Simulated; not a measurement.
# Ge2Mo (I4/mmm): a series of runs

One crystal, Ge2Mo, is run at these levels: LDA; tasks: single point, equation of state.

Program: an electronic-structure code. These are calculated values, not measurements. Logs are shortened: lines on timing, memory, paths and dates and some standing lists are left out, and cuts for length are marked.

## 1. The structure

The structure is tetragonal, space group I4/mmm (No. 139). Conventional cell: a = 3.320 Å, b = 3.320 Å, c = 8.186 Å, α = 90.00°, β = 90.00°, γ = 90.00°. Mo (site symmetry 4/mmm) has 10 Ge at 2.70 to 2.77 Å as nearest neighbours. Around Ge (site symmetry 4mm) lie 5 Ge at 2.65 to 2.76 Å and 5 Mo at 2.70 to 2.77 Å.

The cell comes from a database or a generator and needn't be the stable form of this composition.

## 2. Single point, LDA, 14.14 Å³/atom (volume scaled by 0.94)

input.yaml

```yaml
crystal:
  lattice:
    - [-1.6262074357, 1.6262074357, 4.0096317354]
    - [1.6262074357, -1.6262074357, 4.0096317354]
    - [1.6262074357, 1.6262074357, -4.0096317354]
  atoms:
    - { symbol: Mo, position: [0.0, 0.0, 0.0] }
    - { symbol: Ge, position: [0.33832571, 0.33832571, 0.0] }
    - { symbol: Ge, position: [0.66167429, 0.66167429, 0.0] }
kpoints:
  mp_grid: { grid: [11, 11, 11] }
scf:
  occupations: { method: fermi_dirac, width: 0.05 }
hamiltonian:
  xc: lda
  pseudopotentials: { kind: all_electron, lapw: { basis_error: 0.002 } }
output:
  forces: true
  stress: true
  eigenvalues: true
```

Potentials or basis: all-electron LAPW, scalar-relativistic.

On the command line:

```bash
$ dft run input.yaml --threads 2 --pin off --max-ram 8192MiB --backend cpu --events-out ev --progress --plain --runs-dir out
```

The program printed:

```text
Warning: RAYON_NUM_THREADS=2 ignored (pool sized by the plan → 2); use --threads N
LAPW: plane waves up to 8.137 Å⁻¹, error target 2.0e-3 eV per atom; small_component_spin mean_spin; Ge in spheres of 1.297 Å, 22 of its electrons in bands, Dirac shells []; Mo in spheres of 1.313 Å, 30 of its electrons in bands, Dirac shells [] (how accurate: hamiltonian.pseudopotentials.lapw.basis_error, Limitations)
Engine: dft, aarch64-unknown-linux-gnu
Pseudopotentials: kind: all_electron
Pseudopotential: Mo, LAPW, valence charge 30, lapw/all_electron/scalar/gaussian/Mo, Koelling and Harmon's equation, gaussian nucleus
Pseudopotential: Ge, LAPW, valence charge 22, lapw/all_electron/scalar/gaussian/Ge, Koelling and Harmon's equation, gaussian nucleus
Functional definition: SPW92
  exchange = slater_x
  correlation = pw_c
Crystal: 3 atoms, lattice volume = 42.415 Å³
Basis set: ecut = 252.28404114532233 eV, 379 PW (Γ), FFT grids on a1+a3, a2+a3, a3, exchange–correlation at level 2
Bands: 45, of which v1, the nominal top of the filled ones, is band 37 counted from 1 (36 counted from 0)
Symmetry: 16 space group operations
Space group: I4/mmm (ITA 139), of the structure as read, at distance tolerance 3.5e-5 Å
k-points: 126 of 1331
Non-local potential: Mo, projectors of the file, none
Non-local potential: Ge, projectors of the file, none
Initial density: superposition of atomic densities (chi_scale 0.1, normalization cell, long waves kept (reshape's long-wave potential 0.00 eV rms))
Initial wavefunctions: plane waves of lowest kinetic energy (no species holds an atomic orbital)
Functional: x = slater, c = lda
iter 1 solved again at ethr=1.35e-3 eV; its pass at ethr=1.00e-1 eV (dr2=9.98e-1 eV) is discarded
SCF iter   1: F=—  HF=-224140.544677 eV  |F-HF|=—  |Δ(HF+E_count)|=         —  Δρ=4.43e-2  dr2=9.99e-1  ethr=1.35e-3  ⟨swp⟩=2.0  Hψ=35069  notcnv=0
preconditioner: auto → Kerker (q_TF=auto, 2.993 Å⁻¹)  [metal: Δε(μ)=0.018 eV  Ē_g=24.489 eV  σ=0.050 eV  W_gap=0.09  n_scr=14 (ndim 8)  ℏωp=36.1 eV  f_vac=0.000  D(μ)=0.99/eV (n_scr^D=2)]
SCF iter   2: F=—  HF=-224139.929888 eV  |F-HF|=—  |Δ(HF+E_count)|=   6.15e-1  Δρ=1.77e-2  dr2=2.33e-1  ethr=1.35e-3  ⟨swp⟩=2.1  Hψ=17301  notcnv=0
SCF iter   3: F=—  HF=-224139.845923 eV  |F-HF|=—  |Δ(HF+E_count)|=   8.40e-2  Δρ=1.33e-2  dr2=6.76e-2  ethr=3.15e-4  ⟨swp⟩=2.0  Hψ=17106  notcnv=0
SCF iter   4: F=—  HF=-224139.828335 eV  |F-HF|=—  |Δ(HF+E_count)|=         —  Δρ=4.86e-3  dr2=1.36e-2  ethr=9.13e-5  ⟨swp⟩=2.0  Hψ=16222  notcnv=0
the basis was enlarged: its passes take 119.4 KiB over the memory plan, 2 of 2 planned eigensolver slots
SCF iter   5: F=—  HF=-224139.824421 eV  |F-HF|=—  |Δ(HF+E_count)|=   3.91e-3  Δρ=2.75e-3  dr2=4.37e-3  ethr=1.84e-5  ⟨swp⟩=2.0  Hψ=16330  notcnv=0
SCF iter   6: F=—  HF=-224139.823731 eV  |F-HF|=—  |Δ(HF+E_count)|=   6.90e-4  Δρ=9.54e-4  dr2=6.78e-4  ethr=5.90e-6  ⟨swp⟩=2.0  Hψ=16326  notcnv=0
iter 7 solved again at ethr=4.64e-8 eV; its pass at ethr=9.16e-7 eV (dr2=3.43e-5 eV) is discarded
SCF iter   7: F=—  HF=-224139.823532 eV  |F-HF|=—  |Δ(HF+E_count)|=   1.98e-4  Δρ=2.67e-4  dr2=3.43e-5  ethr=4.64e-8  ⟨swp⟩=2.0  Hψ=27804  notcnv=0
SCF iter   8: F=—  HF=-224139.823529 eV  |F-HF|=—  |Δ(HF+E_count)|=   3.09e-6  Δρ=7.47e-5  dr2=4.29e-6  ethr=4.64e-8  ⟨swp⟩=2.0  Hψ=16316  notcnv=0
SCF iter   9: F=—  HF=-224139.823529 eV  |F-HF|=—  |Δ(HF+E_count)|=   7.73e-7  Δρ=1.95e-5  dr2=2.90e-7  ethr=5.80e-9  ⟨swp⟩=2.0  Hψ=16316  notcnv=0
SCF iter  10: F=-224139.823528 eV  HF=-224139.823529 eV  |F-HF|=6.55e-9  |Δ(HF+E_count)|=   2.37e-8  Δρ=4.92e-6  dr2=1.08e-8  ethr=3.92e-10  ⟨swp⟩=2.0  Hψ=16316  notcnv=0
SCF 1 converged in 10 iterations: F = -224139.823528 eV  dr2 = 1.08e-8
SCF converged after 10 iterations
Free energy (F): -224139.823528 eV
Harris-Foulkes:  -224139.823529 eV  (|F-HF|=6.55e-9)
Internal energy: -224139.818267 eV  (E = F + TS)
E sigma→0 (E₀):  -224139.820898 eV
Entropy (-TS):   -0.005261 eV (-1.754 meV/atom)
Fermi energy:    20.382270 eV
--- Per-component energies (eV) ---
  E_band       = -5786.421768
  E_kinetic    = 230454.869362
  E_xc         = -7442.237280
  E_electrostatic = -447152.450349  (all electrons and nuclei)
  E_smearing   = -0.005261  (= −TS)
  E_closure    = 0.000000  (closes the sum)
  E_atoms      = -224116.583838  (free atoms, spherical and without spin; not in F)
  Σ components = -224139.823528   (vs F -224139.823528, Δ=0.00e0)
  Basis errors (estimates in eV, not in F): energy 5.3e-4 per atom: plane waves 4.7e-4 (2.5e-4 summed), levels above the bands 3.7e-92, relativity 5.6e-9, radial functions 6.7e-5, core shells 5.2e-7; eigenvalues (radial functions only) 4.2e-6; not estimated: angular momenta, meshes, grids; target (lapw.basis_error) 2.0e-3; muffin-tin radii Ge 1.297 Å, Mo 1.313 Å
--- Forces (eV/Å), atoms counted from 1 ---
  atom   1  Mo    -0.00000000     0.00000000    -0.00000000
  atom   2  Ge     0.00000000     0.00000000    -0.18483960
  atom   3  Ge    -0.00000000     0.00000000     0.18483960
  max |Σ_I F_I| component: 2.78e-17 eV/Å
--- Stress (GPa, compression-positive) ---
        5.144232       0.000000       0.000000
        0.000000       5.144232       0.000000
        0.000000       0.000000       7.613213
  P = ⅓ Tr σ = 5.9672 GPa (59.672 kbar)
--- Band table (eV; the first three rows and the last of 126) ---
  k-point 0: bands = ["-354.5492", "-354.5492", "-354.5310", "-197.1247", "-197.1048", "-197.0945", "-197.0832", "-197.0832", "-142.4214", "-142.4207", "-90.0742", "-90.0720", "-90.0720", "-90.0698", "-90.0698", "-90.0689", "-40.2483", "-14.4528", "-14.3924", "-14.3924", "-4.4289", "-4.4284", "-4.4088", "-4.3731", "-4.3731", "-4.3315", "-4.3246", "-4.3246", "-4.3237", "-4.2695", "6.3257", "14.0874", "15.7588", "17.5060", "17.8839", "17.8839", "20.8248", "23.4598", "24.1872", "24.1872", "24.2723", "25.5322", "25.6254", "25.6254", "29.7185"]
  k-point 1: bands = ["-354.5492", "-354.5492", "-354.5310", "-197.1247", "-197.1048", "-197.0945", "-197.0832", "-197.0832", "-142.4214", "-142.4207", "-90.0742", "-90.0720", "-90.0719", "-90.0700", "-90.0698", "-90.0689", "-40.2459", "-14.4490", "-14.4096", "-14.4076", "-4.4323", "-4.4218", "-4.4108", "-4.3779", "-4.3721", "-4.3343", "-4.3300", "-4.3253", "-4.3117", "-4.2666", "6.5783", "14.3096", "15.2573", "17.3931", "17.5720", "18.6137", "19.9772", "22.5119", "23.6705", "24.2532", "24.7067", "24.7653", "26.7707", "27.2805", "31.0006"]
  k-point 2: bands = ["-354.5492", "-354.5492", "-354.5310", "-197.1247", "-197.1048", "-197.0945", "-197.0832", "-197.0832", "-142.4213", "-142.4208", "-90.0741", "-90.0721", "-90.0715", "-90.0704", "-90.0698", "-90.0689", "-40.2395", "-14.4539", "-14.4481", "-14.4392", "-4.4529", "-4.4086", "-4.4082", "-4.3865", "-4.3652", "-4.3390", "-4.3389", "-4.3139", "-4.3012", "-4.2567", "7.3065", "14.5941", "14.7954", "16.3380", "17.7923", "18.3985", "19.3605", "21.8992", "23.6723", "24.2643", "24.4027", "24.7630", "28.1500", "28.8911", "29.9007"]
  k-point 125: bands = ["-354.5492", "-354.5492", "-354.5310", "-197.1247", "-197.1048", "-197.0945", "-197.0832", "-197.0832", "-142.4212", "-142.4210", "-90.0727", "-90.0722", "-90.0720", "-90.0707", "-90.0696", "-90.0695", "-40.2466", "-14.4662", "-14.4100", "-14.3906", "-4.5038", "-4.4412", "-4.4313", "-4.4218", "-4.4209", "-4.3132", "-4.2797", "-4.2775", "-4.2724", "-4.2491", "8.2858", "9.7257", "17.0569", "18.3630", "19.5255", "19.6351", "19.8756", "20.0375", "21.3690", "24.3295", "25.1593", "27.8481", "29.0409", "29.1818", "29.4531"]
```

Wall time 34 s (2 threads of Arm Neoverse V1, shared host); peak memory 0.67 GiB.

What came out:

```yaml
Free_energy: -224139.8235 eV
Pressure: 6.0 GPa
Largest_force: 0.185 eV/Å
Band_gap_on_the_k_mesh: none (metal or under the smearing width)
```

## 3. Single point, LDA, 14.44 Å³/atom (volume scaled by 0.96)

Edit input.yaml of step 2 so:

```diff
@@ -2,5 +2,5 @@
   lattice:
-    - [-1.6262074357, 1.6262074357, 4.0096317354]
-    - [1.6262074357, -1.6262074357, 4.0096317354]
-    - [1.6262074357, 1.6262074357, -4.0096317354]
+    - [-1.637659978, 1.637659978, 4.0378695089]
+    - [1.637659978, -1.637659978, 4.0378695089]
+    - [1.637659978, 1.637659978, -4.0378695089]
   atoms:
```

Potentials or basis: all-electron LAPW, scalar-relativistic.

On the command line:

```bash
$ dft run input.yaml --threads 2 --pin off --max-ram 8192MiB --backend cpu --events-out ev --progress --plain --runs-dir out
```

Run time: 34 s. Hardware: 2 threads of Arm Neoverse V1, shared host; peak memory 0.67 GiB.

The run converged. Its results:

- Free energy: -224139.8445 eV
- Pressure: 1.6 GPa
- Largest force: 0.115 eV/Å
- Band gap on the k mesh: none (metal or under the smearing width)

## 4. Single point, LDA, 14.74 Å³/atom (volume scaled by 0.98)

Edit input.yaml of step 3 so:

```diff
@@ -2,5 +2,5 @@
   lattice:
-    - [-1.637659978, 1.637659978, 4.0378695089]
-    - [1.637659978, -1.637659978, 4.0378695089]
-    - [1.637659978, 1.637659978, -4.0378695089]
+    - [-1.6489545417, 1.6489545417, 4.0657177649]
+    - [1.6489545417, -1.6489545417, 4.0657177649]
+    - [1.6489545417, 1.6489545417, -4.0657177649]
   atoms:
```

On the command line:

```bash
$ dft run input.yaml --threads 2 --pin off --max-ram 8192MiB --backend cpu --events-out ev --progress --plain --runs-dir out
```

It took 34 s on 2 threads of Arm Neoverse V1, shared host; peak memory 0.67 GiB.

The run converged. Its results:

| Quantity | Value |
| --- | --- |
| Free energy | -224139.8422 eV |
| Pressure | -2.3 GPa |
| Largest force | 0.051 eV/Å |
| Band gap on the k mesh | none (metal or under the smearing width) |

## 5. Single point, LDA, 15.04 Å³/atom

Edit input.yaml of step 4 so:

```diff
@@ -2,5 +2,5 @@
   lattice:
-    - [-1.6489545417, 1.6489545417, 4.0657177649]
-    - [1.6489545417, -1.6489545417, 4.0657177649]
-    - [1.6489545417, 1.6489545417, -4.0657177649]
+    - [-1.6600964644, 1.6600964644, 4.0931896642]
+    - [1.6600964644, -1.6600964644, 4.0931896642]
+    - [1.6600964644, 1.6600964644, -4.0931896642]
   atoms:
```

On the command line:

```bash
$ dft run input.yaml --threads 2 --pin off --max-ram 8192MiB --backend cpu --events-out ev --progress --plain --runs-dir out
```

Wall time 35 s (2 threads of Arm Neoverse V1, shared host); peak memory 0.67 GiB.

It converged, with:

```yaml
Free_energy: -224139.8191 eV
Pressure: -5.8 GPa
Largest_force: 0.010 eV/Å
Band_gap_on_the_k_mesh: none (metal or under the smearing width)
```

## 6. Single point, LDA, 15.34 Å³/atom (volume scaled by 1.02)

Edit input.yaml of step 5 so:

```diff
@@ -2,5 +2,5 @@
   lattice:
-    - [-1.6600964644, 1.6600964644, 4.0931896642]
-    - [1.6600964644, -1.6600964644, 4.0931896642]
-    - [1.6600964644, 1.6600964644, -4.0931896642]
+    - [-1.6710908011, 1.6710908011, 4.1202976705]
+    - [1.6710908011, -1.6710908011, 4.1202976705]
+    - [1.6710908011, 1.6710908011, -4.1202976705]
   atoms:
```

Potentials or basis: all-electron LAPW, scalar-relativistic.

On the command line:

```bash
$ dft run input.yaml --threads 2 --pin off --max-ram 8192MiB --backend cpu --events-out ev --progress --plain --runs-dir out
```

It took 34 s on 2 threads of Arm Neoverse V1, shared host; peak memory 0.67 GiB.

Results (log left out):

| Quantity | Value |
| --- | --- |
| Free energy | -224139.7776 eV |
| Pressure | -8.9 GPa |
| Largest force | 0.066 eV/Å |
| Band gap on the k mesh | none (metal or under the smearing width) |

## 7. Single point, LDA, 15.64 Å³/atom (volume scaled by 1.04)

Edit input.yaml of step 6 so:

```diff
@@ -2,5 +2,5 @@
   lattice:
-    - [-1.6710908011, 1.6710908011, 4.1202976705]
-    - [1.6710908011, -1.6710908011, 4.1202976705]
-    - [1.6710908011, 1.6710908011, -4.1202976705]
+    - [-1.6819423442, 1.6819423442, 4.1470535999]
+    - [1.6819423442, -1.6819423442, 4.1470535999]
+    - [1.6819423442, 1.6819423442, -4.1470535999]
   atoms:
```

On the command line:

```bash
$ dft run input.yaml --threads 2 --pin off --max-ram 8192MiB --backend cpu --events-out ev --progress --plain --runs-dir out
```

Wall time 34 s (2 threads of Arm Neoverse V1, shared host); peak memory 0.67 GiB.

It converged, with:

```yaml
Free_energy: -224139.7198 eV
Pressure: -11.6 GPa
Largest_force: 0.119 eV/Å
Band_gap_on_the_k_mesh: none (metal or under the smearing width)
```

## 8. Single point, LDA, 15.94 Å³/atom (volume scaled by 1.06)

Edit input.yaml of step 7 so:

```diff
@@ -2,5 +2,5 @@
   lattice:
-    - [-1.6819423442, 1.6819423442, 4.1470535999]
-    - [1.6819423442, -1.6819423442, 4.1470535999]
-    - [1.6819423442, 1.6819423442, -4.1470535999]
+    - [-1.6926556416, 1.6926556416, 4.1734686662]
+    - [1.6926556416, -1.6926556416, 4.1734686662]
+    - [1.6926556416, 1.6926556416, -4.1734686662]
   atoms:
```

On the command line:

```bash
$ dft run input.yaml --threads 2 --pin off --max-ram 8192MiB --backend cpu --events-out ev --progress --plain --runs-dir out
```

Run time: 30 s. Hardware: 2 threads of Arm Neoverse V1, shared host; peak memory 0.64 GiB.

It converged, with:

* Free energy: -224139.6475 eV
* Pressure: -14.0 GPa
* Largest force: 0.168 eV/Å
* Band gap on the k mesh: none (metal or under the smearing width)

## 9. Equation of state, LDA

Potentials or basis: all-electron LAPW, scalar-relativistic.

This step only gathers the single runs of the series.

What came out:

```
Equilibrium volume                        : 14.56 Å³/atom
Bulk modulus at fixed shape and positions : 191 GPa
Pressure derivative of the bulk modulus   : 4.7
```

Energy against volume, from the lowest point:
```csv
volume (Å³/atom),energy (meV/atom)
14.138,6.99
14.439,0.00
14.740,0.78
15.041,8.47
15.341,22.30
15.642,41.57
15.943,65.68
```

Caveat: the cell was scaled at fixed shape and fractional positions, which overstates the stiffness of a crystal with free parameters, most of all of layers and chains.
